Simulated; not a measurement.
Structure from Materials Project entry mp-568087 (possibly hypothetical), not relaxed further.

Input and log of a run on Bi: DFT, r2SCAN, all-electron LAPW, scalar-relativistic.

Command: `dft run input.yaml --threads 1 --pin off --max-ram 4096MiB --backend cpu --events-out ev --progress --plain --runs-dir out` The run took about 180 s on 1 thread of a shared machine.

```yaml
crystal:
  lattice:
    - [-4.449748, 4.449748, 2.065632]
    - [4.449748, -4.449748, 2.065632]
    - [4.449748, 4.449748, -2.065632]
  atoms:
    - { symbol: Bi, position: [0.3543445, 0.8543445, 0.208689] }
    - { symbol: Bi, position: [0.6456555, 0.1456555, 0.791311] }
    - { symbol: Bi, position: [0.8543445, 0.6456555, 0.5] }
    - { symbol: Bi, position: [0.1456555, 0.3543445, 0.5] }
kpoints:
  mp_grid: { grid: [11, 11, 11] }
  band_path:
    path:
      - [0.0, 0.0, 0.0]
      - [0.0, 0.0, 0.5]
      - [-0.5, 0.5, 0.5]
      - [0.0, 0.0, 0.0]
      - [0.3038734864, 0.3038734864, -0.3038734864]
      - [-0.3038734864, 0.6961265136, 0.3038734864]
      - [-0.5, 0.5, 0.5]
      - [0.0, 0.0, 0.5]
      - [0.25, 0.25, 0.25]
    npoints: 8
scf:
  occupations: { method: fermi_dirac, width: 0.03 }
hamiltonian:
  xc: r2scan
  pseudopotentials: { kind: all_electron, lapw: { basis_error: 0.001 } }
output:
  forces: true
  stress: true
  eigenvalues: true
  fatbands: true
  populations: true
  dos: { projected: true, de: 0.2, e_range: [-14, 8] }
```

The log:

```
Bi: projections on atomic orbitals take those of the free atom 1s2 2s2 2p6 3s2 3p6 3d10 4s2 4p6 4d10 4f14 5s2 5p6 5d10 6s2 6p3, of charge +0.00 (hamiltonian.pseudopotentials.projection_atoms)
LAPW: plane waves up to 6.774 Å⁻¹, error target 1.0e-3 eV per atom; small_component_spin mean_spin; Bi in spheres of 1.657 Å, 37 of its electrons in bands, Dirac shells []
Engine: dft
Pseudopotentials: kind: all_electron
Pseudopotential: Bi, LAPW, valence charge 37, Koelling and Harmon's equation, gaussian nucleus
Functional definition: r2SCAN
  parameter k0 = 0.174
  parameter k1 = 0.065
  parameter a1 = 4.9479
  exchange = r2scan_x(k0 = k0, k1 = k1, a1 = a1)
  correlation = r2scan_c
Crystal: 4 atoms, lattice volume = 163.600 Å³
Basis set: ecut = 174.80516288997796 eV, 861 PW (Γ), FFT grids on a1+a2, a2, a3, exchange–correlation at level 3
Bands: 89, of which v1, the nominal top of the filled ones, is band 74 counted from 1 (73 counted from 0)
Symmetry: 16 space group operations
Space group: I4/mcm (ITA 140), of the structure as read, at distance tolerance 5.5e-5 Å
k-points: 126 of 1331
Non-local potential: Bi, projectors of the file, none
Initial density: superposition of atomic densities (chi_scale 0.1, normalization cell)
Initial wavefunctions: plane waves of lowest kinetic energy (no species holds an atomic orbital)
Functional: x = r2scan, c = r2scan; τ floored in thin density (d = 2e-4 eV/Å³)
iter 1 solved again at ethr=9.58e-5 eV; its pass at ethr=1.00e-1 eV (dr2=1.42e-1 eV) is discarded
SCF iter   1: F=—  HF=-2343103.882744 eV  |F-HF|=—  |Δ(HF+E_count)|=         —  Δρ=6.21e-3  dr2=1.42e-1  dr2_τ=2.80e0  ethr=9.58e-5  ⟨swp⟩=3.0  Hψ=70078  notcnv=0
preconditioner: auto → LDOS  [metal: Δε(μ)=0.008 eV  Ē_g=23.241 eV  σ=0.030 eV  W_gap=0.06  n_scr=52 (ndim 8)  ℏωp=22.5 eV  f_vac=0.267  D(μ)=3.05/eV (n_scr^D=16)  β→1.0]
SCF iter   2: F=—  HF=-2343103.957362 eV  |F-HF|=—  |Δ(HF+E_count)|=   7.46e-2  Δρ=2.75e-3  dr2=3.20e-2  dr2_τ=2.55e-1  ethr=9.58e-5  ⟨swp⟩=3.0  Hψ=36409  notcnv=0
SCF iter   3: F=—  HF=-2343103.958717 eV  |F-HF|=—  |Δ(HF+E_count)|=   1.35e-3  Δρ=1.38e-3  dr2=1.25e-2  dr2_τ=1.11e-1  ethr=2.16e-5  ⟨swp⟩=3.0  Hψ=35943  notcnv=0
SCF iter   4: F=—  HF=-2343103.954129 eV  |F-HF|=—  |Δ(HF+E_count)|=   4.59e-3  Δρ=4.81e-4  dr2=1.50e-3  dr2_τ=1.78e-2  ethr=8.46e-6  ⟨swp⟩=2.0  Hψ=33937  notcnv=0
SCF iter   5: F=—  HF=-2343103.953654 eV  |F-HF|=—  |Δ(HF+E_count)|=   4.74e-4  Δρ=1.52e-4  dr2=1.59e-4  dr2_τ=4.48e-4  ethr=1.02e-6  ⟨swp⟩=3.0  Hψ=33475  notcnv=0
iter 6 solved again at ethr=1.17e-9 eV; its pass at ethr=1.07e-7 eV (dr2=1.73e-6 eV) is discarded
SCF iter   6: F=—  HF=-2343103.953627 eV  |F-HF|=—  |Δ(HF+E_count)|=   2.71e-5  Δρ=2.40e-5  dr2=1.74e-6  dr2_τ=1.32e-4  ethr=1.17e-9  ⟨swp⟩=2.0  Hψ=56398  notcnv=0
SCF iter   7: F=—  HF=-2343103.953628 eV  |F-HF|=—  |Δ(HF+E_count)|=   9.82e-7  Δρ=8.51e-6  dr2=1.27e-7  dr2_τ=1.78e-8  ethr=1.17e-9  ⟨swp⟩=3.0  Hψ=34238  notcnv=0
SCF iter   8: F=-2343103.953636 eV  HF=-2343103.953636 eV  |F-HF|=1.72e-8  |Δ(HF+E_count)|=   7.53e-6  Δρ=1.80e-6  dr2=4.38e-9  dr2_τ=6.00e-8  ethr=8.59e-11  ⟨swp⟩=3.0  Hψ=34644  notcnv=0
SCF 1 converged in 8 iterations: F = -2343103.953636 eV  dr2 = 4.38e-9
NSCF: frozen V_eff on 65 k-points
SCF converged after 8 iterations
Free energy (F): -2343103.953636 eV
Harris-Foulkes:  -2343103.953636 eV  (|F-HF|=1.72e-8)
Internal energy: -2343103.944892 eV  (E = F + TS)
E sigma→0 (E₀):  -2343103.949264 eV
Entropy (-TS):   -0.008744 eV (-2.186 meV/atom)
Fermi energy:    10.931006 eV
--- Per-component energies (eV) ---
  E_band       = -11347.610872
  E_kinetic    = 2712012.492873
  E_xc         = -43506.631644
  E_electrostatic = -5011609.806121  (all electrons and nuclei)
  E_smearing   = -0.008744  (= −TS)
  E_closure    = 0.000000  (closes the sum)
  Σ components = -2343103.953636   (vs F -2343103.953636, Δ=0.00e0)
  Basis errors (estimates in eV, not in F): energy 4.6e-4 per atom: plane waves 4.2e-4 (2.2e-4 summed), levels above the bands 1.4e-139, relativity 1.6e-6, radial functions 3.7e-5, core shells 4.5e-9; eigenvalues (radial functions only) 1.1e-6; not estimated: angular momenta, meshes, grids; target (lapw.basis_error) 1.0e-3; muffin-tin radii Bi 1.657 Å
--- Forces (eV/Å), atoms counted from 1 ---
  atom   1  Bi     0.03011408     0.03011408     0.00000000
  atom   2  Bi    -0.03011408    -0.03011408     0.00000000
  atom   3  Bi    -0.03011408     0.03011408    -0.00000000
  atom   4  Bi     0.03011408    -0.03011408     0.00000000
  max |Σ_I F_I| component: 1.39e-17 eV/Å
--- Stress (GPa, compression-positive) ---
       -0.765974       0.000000       0.000000
        0.000000      -0.765974       0.000000
        0.000000       0.000000      -0.657791
  P = ⅓ Tr σ = -0.7299 GPa (-7.299 kbar)
--- Band table (eV; the first three rows and the last of 126) ---
  k-point 0: bands = ["-145.3267", "-145.3266", "-145.3266", "-145.3266", "-139.1410", "-139.1410", "-139.1410", "-139.1410", "-139.1408", "-139.1408", "-139.1408", "-139.1408", "-139.1352", "-139.1352", "-139.1352", "-139.1352", "-139.1332", "-139.1332", "-139.1332", "-139.1332", "-139.1314", "-139.1314", "-139.1314", "-139.1314", "-139.1264", "-139.1264", "-139.1264", "-139.1264", "-139.1262", "-139.1262", "-139.1262", "-139.1262", "-82.9265", "-82.9264", "-82.9264", "-82.9247", "-82.9146", "-82.9129", "-82.9122", "-82.9122", "-82.9007", "-82.9000", "-82.9000", "-82.8990", "-12.7897", "-12.7897", "-12.7625", "-12.7404", "-12.7404", "-12.7362", "-12.7127", "-12.7078", "-12.6713", "-12.6402", "-12.6356", "-12.6356", "-12.6009", "-12.5944", "-12.5944", "-12.5863", "-12.5863", "-12.5510", "-12.5484", "-12.4852", "-2.6796", "0.2894", "0.6860", "0.6860", "6.3365", "8.9854", "9.6452", "9.6452", "10.2544", "10.6132", "10.8246", "10.8246", "14.1153", "14.1153", "14.2156", "14.7632", "16.1672", "17.5411", "17.5411", "19.0391", "19.1225", "19.9481", "19.9481", "20.1810", "21.8340"]
  k-point 1: bands = ["-145.3267", "-145.3266", "-145.3266", "-145.3266", "-139.1410", "-139.1410", "-139.1410", "-139.1410", "-139.1408", "-139.1408", "-139.1408", "-139.1408", "-139.1352", "-139.1352", "-139.1352", "-139.1352", "-139.1332", "-139.1332", "-139.1332", "-139.1332", "-139.1314", "-139.1314", "-139.1314", "-139.1314", "-139.1264", "-139.1264", "-139.1264", "-139.1264", "-139.1262", "-139.1262", "-139.1262", "-139.1262", "-82.9266", "-82.9264", "-82.9263", "-82.9247", "-82.9146", "-82.9129", "-82.9122", "-82.9121", "-82.9007", "-82.9000", "-82.8999", "-82.8990", "-12.7928", "-12.7903", "-12.7615", "-12.7449", "-12.7396", "-12.7314", "-12.7128", "-12.7058", "-12.6736", "-12.6409", "-12.6346", "-12.6330", "-12.6022", "-12.5962", "-12.5916", "-12.5863", "-12.5853", "-12.5521", "-12.5470", "-12.4868", "-2.6571", "0.0919", "0.6884", "0.8472", "6.4190", "8.8056", "9.5813", "9.8508", "10.0838", "10.6439", "10.8233", "11.0552", "13.8743", "14.0912", "14.5150", "14.8197", "16.0535", "17.1985", "17.5561", "18.9464", "19.0893", "19.7968", "19.9283", "20.6842", "21.5215"]
  k-point 2: bands = ["-145.3267", "-145.3266", "-145.3266", "-145.3266", "-139.1410", "-139.1410", "-139.1410", "-139.1410", "-139.1408", "-139.1408", "-139.1408", "-139.1408", "-139.1352", "-139.1352", "-139.1352", "-139.1352", "-139.1332", "-139.1332", "-139.1332", "-139.1332", "-139.1314", "-139.1314", "-139.1314", "-139.1314", "-139.1264", "-139.1264", "-139.1264", "-139.1264", "-139.1262", "-139.1262", "-139.1262", "-139.1262", "-82.9268", "-82.9264", "-82.9261", "-82.9247", "-82.9145", "-82.9131", "-82.9122", "-82.9121", "-82.9007", "-82.9000", "-82.8999", "-82.8990", "-12.8002", "-12.7917", "-12.7588", "-12.7505", "-12.7373", "-12.7252", "-12.7130", "-12.7012", "-12.6790", "-12.6427", "-12.6325", "-12.6267", "-12.6043", "-12.6007", "-12.5862", "-12.5839", "-12.5837", "-12.5554", "-12.5438", "-12.4915", "-2.5920", "-0.2336", "0.6948", "1.0708", "6.6555", "8.5146", "9.4200", "9.8286", "10.2113", "10.7019", "10.8198", "11.4877", "13.6355", "14.0514", "14.8614", "14.9518", "15.7383", "16.7018", "17.6007", "18.3710", "19.2387", "19.7181", "19.8517", "21.1191", "21.1743"]
  k-point 125: bands = ["-145.3266", "-145.3266", "-145.3266", "-145.3265", "-139.1410", "-139.1410", "-139.1410", "-139.1410", "-139.1408", "-139.1408", "-139.1408", "-139.1408", "-139.1352", "-139.1352", "-139.1352", "-139.1352", "-139.1332", "-139.1332", "-139.1332", "-139.1332", "-139.1314", "-139.1314", "-139.1314", "-139.1314", "-139.1264", "-139.1264", "-139.1264", "-139.1264", "-139.1262", "-139.1262", "-139.1262", "-139.1262", "-82.9273", "-82.9257", "-82.9256", "-82.9254", "-82.9136", "-82.9135", "-82.9131", "-82.9115", "-82.9008", "-82.8998", "-82.8998", "-82.8991", "-12.8719", "-12.7749", "-12.7383", "-12.7158", "-12.7123", "-12.7120", "-12.7079", "-12.6945", "-12.6905", "-12.6574", "-12.6481", "-12.6460", "-12.6179", "-12.5991", "-12.5838", "-12.5830", "-12.5697", "-12.5302", "-12.5288", "-12.5237", "-1.7278", "-0.9843", "-0.9282", "2.5747", "7.1592", "8.8749", "9.0973", "9.2577", "10.3095", "12.2167", "12.3770", "12.4410", "12.9134", "13.0021", "13.1739", "14.0777", "15.8513", "15.8867", "16.7199", "17.7168", "17.8408", "18.9733", "19.8432", "20.5260", "20.8524"]
--- Löwdin populations: 4 sites ---
  site symbol       q [e]
     0     Bi     82.9684
     1     Bi     82.9684
     2     Bi     82.9684
     3     Bi     82.9684
  spilling = 0.000381 (of n_electrons = 332.000000)
```
